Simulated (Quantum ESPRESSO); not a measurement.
# MoW (Cmmm) in Quantum ESPRESSO: settings compared

The runs below take MoW through relaxation of cell and atoms, with PBEsol, PBEsol+D3.

Everything below comes from runs of Quantum ESPRESSO 7.5. Logs are shortened: lines on timing, memory, paths and dates and some standing lists are left out, and cuts for length are marked.

### Step 1. The structure

The structure is orthorhombic, space group Cmmm (No. 65). Conventional cell: a = 3.159 Å, b = 4.469 Å, c = 4.487 Å, α = 90.00°, β = 90.00°, γ = 90.00°. Around W (site symmetry mmm) lie 4 W at 2.74 Å and 4 Mo at 2.74 Å. Mo (site symmetry mmm) has 4 Mo at 2.74 Å and 4 W at 2.74 Å as nearest neighbours.

The cell comes from a database or a generator and needn't be the stable form of this composition.

### Step 2. Relaxation of cell and atoms, PBEsol

run.py reads:

```python
import numpy as np
from ase.calculators.espresso import Espresso, EspressoProfile
import spglib
from ase import Atoms
from ase.io import read

atoms = read('MoW.cif')
cell, pos, num = spglib.standardize_cell((atoms.cell[:], atoms.get_scaled_positions(), atoms.numbers), to_primitive=True, symprec=1e-4)
atoms = Atoms(numbers=num, cell=cell, scaled_positions=pos, pbc=True)

input_data = {
    'control': {'calculation': 'scf', 'prefix': 'pwscf', 'outdir': './tmp', 'tprnfor': True, 'tstress': True, 'disk_io': 'low'},
    'system': {'ecutwfc': 56.0, 'ecutrho': 448.0, 'nbnd': 21, 'occupations': 'smearing', 'smearing': 'fd', 'degauss': 0.00367493},
    'electrons': {'conv_thr': 4e-10, 'electron_maxstep': 120, 'mixing_beta': 0.5},
}
pseudopotentials = {'W': 'w_pbesol_v1.2.uspp.F.UPF', 'Mo': 'mo_pbesol_v1.uspp.F.UPF'}
profile = EspressoProfile(command='mpirun -n 2 pw.x -nk 2', pseudo_dir='pseudo')
dft = Espresso(profile=profile, input_data=input_data, pseudopotentials=pseudopotentials, kpts=(8, 8, 5), koffset=(0, 0, 0))
atoms.calc = dft

from ase.optimize import BFGS
from ase.filters import FrechetCellFilter
done = BFGS(FrechetCellFilter(atoms), trajectory='opt.traj').run(fmax=0.02, steps=30)
print('converged', done)
print('cell (A)', np.round(atoms.cell.cellpar(), 5))
print(f'energy {atoms.get_potential_energy():.8f} eV')
print('forces (eV/A)')
print(np.round(atoms.get_forces(), 6))
print('stress (eV/A^3, Voigt)')
print(np.round(atoms.get_stress(), 8))
print(f'Fermi level {dft.get_fermi_level():.4f} eV')
```

MoW.cif reads:

```cif
data_MoW
_cell_length_a 3.15856540
_cell_length_b 4.46859878
_cell_length_c 4.48659404
_cell_angle_alpha 90.00000000
_cell_angle_beta 90.00000000
_cell_angle_gamma 90.00000000
_space_group_name_H-M_alt 'Cmmm'
_space_group_name_Hall '-C 2 2'
_space_group_IT_number 65
loop_
_space_group_symop_operation_xyz
'x,y,z'
'-x,-y,-z'
'-x,-y,z'
'x,y,-z'
'x,-y,-z'
'-x,y,z'
'-x,y,-z'
'x,-y,z'
'x+1/2,y+1/2,z'
'-x+1/2,-y+1/2,-z'
'-x+1/2,-y+1/2,z'
'x+1/2,y+1/2,-z'
'x+1/2,-y+1/2,-z'
'-x+1/2,y+1/2,z'
'-x+1/2,y+1/2,-z'
'x+1/2,-y+1/2,z'
loop_
_atom_site_label
_atom_site_type_symbol
_atom_site_symmetry_multiplicity
_atom_site_Wyckoff_symbol
_atom_site_fract_x
_atom_site_fract_y
_atom_site_fract_z
_atom_site_occupancy
W1 W 2 c 0.5000000000 0.0000000000 0.5000000000 1
Mo1 Mo 2 a 0.0000000000 0.0000000000 0.0000000000 1
```

Potentials or basis: GBRV 1.5 PBEsol.

Command:

```sh
$ OMP_NUM_THREADS=1 python run.py
```

The program printed:

```text
Step          Energy          fmax
BFGS:    0    -4059.766705        0.718876
BFGS:    1    -4059.776472        0.364992
BFGS:    2    -4059.778849        0.110179
BFGS:    3    -4059.779164        0.101972
BFGS:    4    -4059.779842        0.017228
converged True
cell (A) [  2.73141   2.73141   4.42095  90.       90.      109.76128]
energy -4059.77984180 eV
forces (eV/A)
[[0. 0. 0.]
 [0. 0. 0.]]
stress (eV/A^3, Voigt)
[-0.00094937 -0.00111005 -0.00052978 -0.         -0.         -0.        ]
Fermi level 22.1521 eV
```

espresso.pwi:

```text
&CONTROL
   calculation      = 'scf'
   tstress          = .true.
   tprnfor          = .true.
   outdir           = './tmp'
   prefix           = 'pwscf'
   disk_io          = 'low'
   pseudo_dir       = 'pseudo'
/
&SYSTEM
   nbnd             = 21
   ecutwfc          = 56.0
   ecutrho          = 448.0
   occupations      = 'smearing'
   degauss          = 0.00367493
   smearing         = 'fd'
   ntyp             = 2
   nat              = 2
   ibrav            = 0
/
&ELECTRONS
   electron_maxstep = 120
   conv_thr         = 4e-10
   mixing_beta      = 0.5
/
&IONS
/
&CELL
/
&FCP
/
&RISM
/
ATOMIC_SPECIES
W 183.84 w_pbesol_v1.2.uspp.F.UPF
Mo 95.95 mo_pbesol_v1.uspp.F.UPF

K_POINTS automatic
8 8 5  0 0 0

CELL_PARAMETERS angstrom
1.57132904514276 -2.23417015374182 0.00000000000000
1.57132904514276 2.23417015374182 -0.00000000000000
-0.00000000000000 -0.00000000000000 4.42094627716950

ATOMIC_POSITIONS angstrom
W 1.5713290451 0.0000000000 2.2104731386  
Mo 0.0000000000 -0.0000000000 0.0000000000
```

espresso.pwo:

```text
This program is part of the open-source Quantum ESPRESSO suite
     for quantum simulation of materials; please cite
         "P. Giannozzi et al., J. Phys.:Condens. Matter 21 395502 (2009);
         "P. Giannozzi et al., J. Phys.:Condens. Matter 29 465901 (2017);
         "P. Giannozzi et al., J. Chem. Phys. 152 154105 (2020);
     in publications or presentations arising from this work. More details at

Warning: card &CELL ignored
Warning: card &FCP ignored
Warning: card &RISM ignored

     Message from routine setup:
     using ibrav=0 with symmetry is DISCOURAGED, use correct ibrav instead

     K-points division:     npool     =       2
     Subspace diagonalization in iterative solution of the eigenvalue problem:
     a serial algorithm will be used

     G-vector sticks info
     --------------------
     sticks:   dense  smooth     PW     G-vecs:    dense   smooth      PW
     Sum         893     451    147                33529    11881    2189

     Using Slab Decomposition

     bravais-lattice index     =            0
     lattice parameter (alat)  =       5.1616  a.u.
     unit-cell volume          =     209.4716 (a.u.)^3
     number of atoms/cell      =            2
     number of atomic types    =            2
     number of electrons       =        28.00
     number of Kohn-Sham states=           21
     kinetic-energy cutoff     =      56.0000  Ry
     charge density cutoff     =     448.0000  Ry
     scf convergence threshold =      4.0E-10
     mixing beta               =       0.5000
     number of iterations used =            8  plain     mixing
     Exchange-correlation= SLA  PW   PSX  PSC
                           (   1   4  10   8   0   0   0)

     celldm(1)=   5.161614  celldm(2)=   0.000000  celldm(3)=   0.000000
     celldm(4)=   0.000000  celldm(5)=   0.000000  celldm(6)=   0.000000

     crystal axes: (cart. coord. in units of alat)
               a(1) = (   0.575282  -0.817955   0.000000 )
               a(2) = (   0.575282   0.817955  -0.000000 )
               a(3) = (  -0.000000  -0.000000   1.618559 )

     reciprocal axes: (cart. coord. in units 2 pi/alat)
               b(1) = (  0.869140 -0.611280  0.000000 )
               b(2) = (  0.869140  0.611280  0.000000 )
               b(3) = (  0.000000  0.000000  0.617833 )

     PseudoPot. # 1 for W  read from file:
     w_pbesol_v1.2.uspp.F.UPF
     Pseudo is Ultrasoft + core correction, Zval = 14.0
     Generated by new atomic code, or converted to UPF format
     Using radial grid of  923 points,  8 beta functions with:
                l(1) =   0
                l(2) =   0
                l(3) =   0
                l(4) =   1
                l(5) =   1
                l(6) =   2
                l(7) =   2
                l(8) =   3
     Q(r) pseudized with  6 coefficients,  rinner =    1.350   1.350   1.350
                                                       1.350   1.350   1.350
                                                       1.350

     PseudoPot. # 2 for Mo read from file:
     mo_pbesol_v1.uspp.F.UPF
     Pseudo is Ultrasoft + core correction, Zval = 14.0
     Generated by new atomic code, or converted to UPF format
     Using radial grid of  889 points,  6 beta functions with:
                l(1) =   0
                l(2) =   0
                l(3) =   1
                l(4) =   1
                l(5) =   2
                l(6) =   2
     Q(r) pseudized with  6 coefficients,  rinner =    1.000   1.000   1.000
                                                       1.000   1.000

     atomic species   valence    mass     pseudopotential
     W                14.00   183.84000     W ( 1.00)
     Mo               14.00    95.95000     Mo( 1.00)

      8 Sym. Ops., with inversion, found

   Cartesian axes

     site n.     atom                  positions (alat units)
         1        W      tau(   1) = (   0.5752816   0.0000000   0.8092796  )
         2        Mo     tau(   2) = (   0.0000000  -0.0000000   0.0000000  )

     number of k points=    63  Fermi-Dirac smearing, width (Ry)=  0.0037
                       cart. coord. in units 2pi/alat
        k(    1) = (   0.0000000   0.0000000   0.0000000), wk =   0.0062500
        k(    2) = (   0.0000000   0.0000000   0.1235667), wk =   0.0125000
        k(    3) = (   0.0000000   0.0000000   0.2471334), wk =   0.0125000
        k(    4) = (   0.1086424   0.0764100   0.0000000), wk =   0.0250000
        k(    5) = (   0.1086424   0.0764100   0.1235667), wk =   0.0500000
        k(    6) = (   0.1086424   0.0764100   0.2471334), wk =   0.0500000
[... 55 lines left out ...]
        k(   62) = (  -0.8691395   0.0000000   0.1235667), wk =   0.0125000
        k(   63) = (  -0.8691395   0.0000000   0.2471334), wk =   0.0125000

     Dense  grid:    33529 G-vectors     FFT dimensions: (  36,  36,  60)

     Smooth grid:    11881 G-vectors     FFT dimensions: (  25,  25,  40)

     Initial potential from superposition of free atoms

     starting charge      27.8987, renormalised to      28.0000

     negative rho (up, down):  6.230E-02 0.000E+00
     Starting wfcs are   26 randomized atomic wfcs

     Self-consistent Calculation

     iteration #  1     ecut=    56.00 Ry     beta= 0.50
     Davidson diagonalization with overlap
     ethr =  1.00E-02,  avg # of iterations =  2.3

     Threshold (ethr) on eigenvalues was too large:
     Diagonalizing with lowered threshold

     Davidson diagonalization with overlap
     ethr =  4.16E-04,  avg # of iterations =  1.6

     negative rho (up, down):  6.393E-02 0.000E+00

     total energy              =    -298.36252285 Ry
     estimated scf accuracy    <       0.12196576 Ry

     iteration #  2     ecut=    56.00 Ry     beta= 0.50
     Davidson diagonalization with overlap
     ethr =  4.36E-04,  avg # of iterations =  2.1

     negative rho (up, down):  6.480E-02 0.000E+00

     total energy              =    -298.34420099 Ry
     estimated scf accuracy    <       0.19904670 Ry

     iteration #  3     ecut=    56.00 Ry     beta= 0.50
     Davidson diagonalization with overlap
     ethr =  4.36E-04,  avg # of iterations =  1.8
[... 42 lines left out ...]
     iteration #  8     ecut=    56.00 Ry     beta= 0.50
     Davidson diagonalization with overlap
     ethr =  1.81E-10,  avg # of iterations =  2.1

     negative rho (up, down):  6.675E-02 0.000E+00

     total energy              =    -298.38834084 Ry
     estimated scf accuracy    <          8.0E-09 Ry

     iteration #  9     ecut=    56.00 Ry     beta= 0.50
     Davidson diagonalization with overlap
     ethr =  2.85E-11,  avg # of iterations =  1.9

     negative rho (up, down):  6.675E-02 0.000E+00

     End of self-consistent calculation

          k = 0.0000 0.0000 0.0000 (  1487 PWs)   bands (ev):

   -51.8405 -38.8618 -16.2827 -15.6899 -15.4323 -12.8542 -12.4816 -12.2812
    13.5145  16.4814  18.7116  20.7890  20.8911  21.0034  23.5098  23.8753
    23.9954  24.4680  25.1143  27.8669  33.9640

          k = 0.0000 0.0000 0.1236 (  1484 PWs)   bands (ev):

   -51.8404 -38.8627 -16.2366 -15.6852 -15.4323 -12.9202 -12.4897 -12.2811
    13.9456  16.6301  18.8889  20.7271  20.8444  21.2423  22.2734  23.6709
    23.9709  24.3334  24.9797  26.7515  35.1572

          k = 0.0000 0.0000 0.2471 (  1466 PWs)   bands (ev):

   -51.8402 -38.8641 -16.1583 -15.6776 -15.4322 -13.0307 -12.5029 -12.2810
    14.9011  16.7840  19.3849  20.0778  20.5569  20.7996  22.5239  23.2726
    23.9333  23.9373  24.6178  24.7720  36.1702
[... 331 lines left out ...]
          k =-0.0000-0.4585 0.1236 (  1481 PWs)   bands (ev):

   -51.7357 -38.6718 -16.4210 -16.0851 -16.0228 -13.2904 -12.8965 -12.7792
    16.7996  17.1264  17.3893  19.3611  20.7539  23.4070  24.2283  24.3788
    25.6196  25.7956  26.3101  28.5134  34.4469

          k =-0.0000-0.4585 0.2471 (  1487 PWs)   bands (ev):

   -51.7356 -38.6726 -16.4171 -16.0754 -15.9816 -13.2966 -12.9134 -12.8399
    17.5914  17.8763  18.1009  19.2222  20.6920  22.3996  22.6975  22.9965
    25.1615  26.0438  26.3533  27.6117  35.5046

          k =-0.8691 0.0000 0.0000 (  1482 PWs)   bands (ev):

   -51.7177 -38.6380 -16.5836 -16.1570 -16.0079 -13.4460 -12.9527 -12.7204
    16.2586  16.4657  16.5420  18.6339  23.3324  24.1946  25.0415  26.4336
    26.8824  26.9878  28.1372  30.9259  30.9642

          k =-0.8691 0.0000 0.1236 (  1472 PWs)   bands (ev):

   -51.7176 -38.6384 -16.5794 -16.1508 -15.9854 -13.4532 -12.9635 -12.7544
    16.5998  16.8302  16.8708  19.1114  21.6118  23.3708  25.2356  25.3872
    26.4735  26.8009  28.0835  30.8462  31.6494

          k =-0.8691 0.0000 0.2471 (  1490 PWs)   bands (ev):

   -51.7175 -38.6391 -16.5725 -16.1407 -15.9479 -13.4649 -12.9811 -12.8103
    17.2595  17.5907  17.8877  19.5395  20.4890  22.3195  22.6588  23.1242
    26.5442  27.9907  28.7967  30.4295  32.3884

     the Fermi energy is    22.1521 ev

!    total energy              =    -298.38834084 Ry
     estimated scf accuracy    <          2.3E-10 Ry
     smearing contrib. (-TS)   =      -0.00060086 Ry
     internal energy E=F+TS    =    -298.38773998 Ry

     The total energy is F=E-TS. E is the sum of the following terms:
     one-electron contribution =     -30.76706089 Ry
     hartree contribution      =      32.86622231 Ry
     xc contribution           =     -60.28162740 Ry
     ewald contribution        =    -240.20527401 Ry

     convergence has been achieved in   9 iterations

     negative rho (up, down):  6.675E-02 0.000E+00

     Forces acting on atoms (cartesian axes, Ry/au):

     atom    1 type  1   force =     0.00000000    0.00000000    0.00000000
     atom    2 type  2   force =     0.00000000    0.00000000    0.00000000

     Total force =     0.000000     Total SCF correction =     0.000000

     Computing stress (Cartesian axis) and pressure

     negative rho (up, down):  6.675E-02 0.000E+00
          total   stress  (Ry/bohr**3)                   (kbar)     P=        1.38
   0.00001034   0.00000000   0.00000000            1.52        0.00        0.00
  -0.00000000   0.00001209   0.00000000           -0.00        1.78        0.00
   0.00000000   0.00000000   0.00000577            0.00        0.00        0.85

=------------------------------------------------------------------------------=
   JOB DONE.
=------------------------------------------------------------------------------=
```

It took 78 s on 2 MPI ranks of Arm Neoverse V2, shared host; peak memory 0.36 GiB.

Results:

```
Free energy                            : -4059.7802 eV
Relaxed volume                         : 15.52 Å³/atom
Relaxed cell                           : a = 2.731 Å, b = 2.731 Å, c = 4.421 Å, α = 90.00°, β = 90.00°, γ = 109.76°
Space group after relaxing (to 0.05 Å) : Cmmm (No. 65)
Energy gained by relaxing              : 6.6 meV/atom
Ionic steps                            : 5
Pressure after relaxing                : 0.1 GPa
Band gap on the k mesh                 : none (metal or under the smearing width)
```

Stress tensor (GPa, compression positive):
```
0.15 0.00 0.00
0.00 0.18 0.00
0.00 0.00 0.08
```

The path:
```
step  energy change (eV)  largest force (eV/Å)  pressure (GPa)  volume (Å³)
   1              0.0000                0.0000           -5.61        31.66
   2             -0.0098                0.0000           -2.23        31.29
   3             -0.0121                0.0000            0.26        31.03
   4             -0.0125                0.0000            0.35        31.02
   5             -0.0131                0.0000            0.14        31.04
```

Final structure:
```
W Mo
1.0
     1.57133   -2.23417    0.00000
     1.57133    2.23417    0.00000
     0.00000    0.00000    4.42095
W Mo
1 1
Direct
  0.50000 0.50000 0.50000
  0.00000 0.00000 0.00000
```

### Step 3. Relaxation of cell and atoms, PBEsol+D3

Changes to run.py since step 2:

```diff
@@ -12,3 +12,3 @@
     'control': {'calculation': 'scf', 'prefix': 'pwscf', 'outdir': './tmp', 'tprnfor': True, 'tstress': True, 'disk_io': 'low'},
-    'system': {'ecutwfc': 56.0, 'ecutrho': 448.0, 'nbnd': 21, 'occupations': 'smearing', 'smearing': 'fd', 'degauss': 0.00367493},
+    'system': {'ecutwfc': 56.0, 'ecutrho': 448.0, 'nbnd': 21, 'occupations': 'smearing', 'smearing': 'fd', 'degauss': 0.00367493, 'vdw_corr': 'grimme-d3', 'dftd3_version': 3},
     'electrons': {'conv_thr': 4e-10, 'electron_maxstep': 120, 'mixing_beta': 0.5},
@@ -20,5 +20,5 @@
 
-from ase.optimize import BFGS
+from ase.optimize import FIRE
 from ase.filters import FrechetCellFilter
-done = BFGS(FrechetCellFilter(atoms), trajectory='opt.traj').run(fmax=0.02, steps=30)
+done = FIRE(FrechetCellFilter(atoms), trajectory='opt.traj').run(fmax=0.02, steps=30)
 print('converged', done)
```

MoW.cif is that of step 2.

Potentials or basis: GBRV 1.5 PBEsol.

Command:

```sh
$ OMP_NUM_THREADS=1 python run.py
```

Wall time 5.3 min (2 MPI ranks of Arm Neoverse V2, shared host); peak memory 0.38 GiB.

Results (log left out):

* Free energy: -4060.6240 eV
* Relaxed volume: 15.25 Å³/atom
* Relaxed cell: a = 2.716 Å, b = 2.716 Å, c = 4.396 Å, α = 90.00°, β = 90.00°, γ = 109.84°
* Space group after relaxing (to 0.05 Å): Cmmm (No. 65)
* Energy gained by relaxing: 21.4 meV/atom
* Ionic steps: 20
* Pressure after relaxing: 0.0 GPa
* Band gap on the k mesh: none (metal or under the smearing width)

Stress tensor (GPa, compression positive):
```
-0.01  0.00  0.00
 0.00 -0.17  0.00
 0.00  0.00  0.19
```

The path:
| step | energy change (eV) | largest force (eV/Å) | pressure (GPa) | volume (Å³) |
| --- | --- | --- | --- | --- |
| 1 | 0.0000 | 0.0000 | -10.92 | 31.66 |
| 2 | -0.0279 | 0.0000 | -6.43 | 31.15 |
| 3 | -0.0414 | 0.0000 | 1.32 | 30.37 |
| 4 | -0.0415 | 0.0000 | 1.17 | 30.38 |
| 5 | -0.0418 | 0.0000 | 0.89 | 30.41 |
| 6 | -0.0421 | 0.0000 | 0.51 | 30.45 |
| 7 | -0.0424 | 0.0000 | 0.08 | 30.49 |
| 8 | -0.0425 | 0.0000 | -0.31 | 30.53 |
| 9 | -0.0426 | 0.0000 | -0.60 | 30.55 |
| 10 | -0.0426 | 0.0000 | -0.74 | 30.57 |
| 11 | -0.0427 | 0.0000 | -0.71 | 30.57 |
| 12 | -0.0428 | 0.0000 | -0.50 | 30.55 |
| 13 | -0.0428 | 0.0000 | -0.13 | 30.51 |
| 14 | -0.0428 | 0.0000 | -0.12 | 30.51 |
| 15 | -0.0428 | 0.0000 | -0.11 | 30.51 |
| 16 | -0.0428 | 0.0000 | -0.09 | 30.51 |
| 17 | -0.0428 | 0.0000 | -0.07 | 30.50 |
| 18 | -0.0428 | 0.0000 | -0.05 | 30.50 |
| 19 | -0.0428 | 0.0000 | -0.02 | 30.50 |
| 20 | -0.0428 | 0.0000 | 0.00 | 30.50 |

Final structure:
```cif
data_structure
_symmetry_space_group_name_H-M 'P 1'
_symmetry_Int_Tables_number 1
_cell_length_a 2.7157
_cell_length_b 2.7157
_cell_length_c 4.3958
_cell_angle_alpha 90.000
_cell_angle_beta 90.000
_cell_angle_gamma 109.836
_cell_volume 30.50
loop_
_atom_site_label
_atom_site_type_symbol
_atom_site_fract_x
_atom_site_fract_y
_atom_site_fract_z
_atom_site_occupancy
W1 W 0.50000 0.50000 0.50000 1
Mo1 Mo 0.00000 0.00000 0.00000 1
```

Levels at points of the mesh, in eV from the Fermi level:
```tsv
k point	band 11	band 12	band 13	band 14	band 15	band 16	band 17	band 18
(0.00, 0.00, 0.00)	-3.52	-1.40	-1.31	-1.18	1.42	1.74	1.88	2.34
(0.00, -0.50, 0.00)	-3.16	-3.08	-2.04	-1.86	1.27	1.98	2.61	3.39
(-0.50, -0.50, 0.00)	-5.75	-3.60	1.23	2.07	2.95	4.38	4.84	4.95
```

Caveat: pairwise dispersion overbinds metals, which lowers pressure and volume. Spin-orbit coupling is left out, which matters for the levels of W.
